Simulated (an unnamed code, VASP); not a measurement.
CuO: VASP beside the unnamed code

Contents of INCAR:

```
SYSTEM = CuO
  ALGO = Normal
  EDIFF = 1E-7
  ENCUT = 520
  GGA = PS
  ISIF = 2
  ISMEAR = -1
  LASPH = .TRUE.
  LCHARG = .FALSE.
  LREAL = .FALSE.
  LWAVE = .FALSE.
  NBANDS = 25
  NELM = 100
  PREC = Accurate
  SIGMA = 0.05
```

The input KPOINTS:

```
k-points
0
G
  8 8 5
  0 0 0
```

The input POSCAR:

```
CuO
1.0
    1.9710583200     -2.1320145000      0.0000000000
    1.9710583200      2.1320145000      0.0000000000
    0.0000000000      0.0000000000      5.1559280000
Cu O
2 2
Direct
    0.5000000000      0.0000000000      0.0000000000
    0.0000000000      0.5000000000      0.5000000000
    0.5000000000      0.5000000000      0.2500000000
    0.5000000000      0.5000000000      0.7500000000
```

input.yaml

```yaml
crystal:
  lattice:
    - [1.97105832, -2.1320145, 0.0]
    - [1.97105832, 2.1320145, 0.0]
    - [0.0, 0.0, 5.155928]
  atoms:
    - { symbol: Cu, position: [0.5, 0.0, 0.0] }
    - { symbol: Cu, position: [0.0, 0.5, 0.5] }
    - { symbol: O, position: [0.5, 0.5, 0.25] }
    - { symbol: O, position: [0.5, 0.5, 0.75] }
hamiltonian:
  xc: pbesol
  pseudopotentials: { kind: paw }
kpoints:
  mp_grid: { grid: [8, 8, 5] }
  band_path:
    path:
      - [[0.0, 0.0, 0.0], [0.463677429, 0.463677429, 0.0], [0.0, 0.5, 0.0], [0.0, 0.5, 0.5], [0.463677429, 0.463677429, 0.5], [0.0, 0.0, 0.5], [0.0, 0.0, 0.0], [-0.5, 0.5, 0.0], [-0.463677429, 0.536322571, 0.0], [-0.463677429, 0.536322571, 0.5], [-0.5, 0.5, 0.5], [-0.5, 0.5, 0.0]]
      - [[0.0, 0.0, 0.5], [-0.5, 0.5, 0.5]]
    npoints: 14
scf:
  occupations: { method: fermi_dirac, width: 0.05 }
  n_extra_bands: 10
output:
  forces: true
  stress: true
  eigenvalues: true
  fatbands: false
  write_density: true
  write_potential: true
  elf: true
  volumetric_format: npy
```

Measurements of this composition are mostly on another form, of space group No. 15.

Alike in both runs: functional PBEsol; k mesh 8 × 8 × 5; occupations fermi-dirac, width 0.05 eV; no spin polarisation.

|  | VASP | unnamed code |
| --- | --- | --- |
| version | VASP 6.6.1 | unnamed code |
| potentials or method | VASP PAW PBE potentials, release 64 (Cu, O) | unnamed-code PAW |
| plane-wave cutoff (eV) | 520 | 420 |
| valence electrons in the cell | 34 | 50 |
| task | single point | band structure |

The unnamed code gave:

| Item | Value |
| --- | --- |
| gap on the k mesh at the Fermi level (eV) | none |
| pressure (GPa) | -3.4 |
| largest component of the traceless stress (GPa) | 1.80 |

**Question.** Estimate VASP's values.

**Answer.** gap on the k mesh at the Fermi level (eV): none; pressure (GPa): -2.7; largest component of the traceless stress (GPa): 1.51.

A gap of «none» marks a metal or a gap that the smearing closes. The functional is the same, so the differences come from potentials, cutoffs and numerics. The two sets of potentials don't hold the same shells in valence.

Caveats: the run has no spin polarisation; semilocal functionals often make such compounds metallic where correlation or magnetic order opens a gap, which also shifts bond lengths; the PAW data sets were made with another functional, which shifts forces and pressure a little (VASP); the pressure holds a Pulay correction of +0.7 GPa for the finite cutoff (unnamed code); the PAW data sets come from PBE, with cores solved anew for the run's functional, which leaves a small shift of forces and pressure (unnamed code).

How long it took:

- unnamed code: 20 s of wall time on 2 threads of an Intel Xeon at 2.5 GHz (Skylake/Cascade Lake), started by `dft run input.yaml --threads 2 --pin off --max-ram 5632MiB --backend cpu --events-out ev --progress --plain --runs-dir out`.

Each run was timed once on a host shared with other jobs, which can slow it. A time includes anything else that the run computed. The unnamed code was a development build. These times show the scale of the cost.
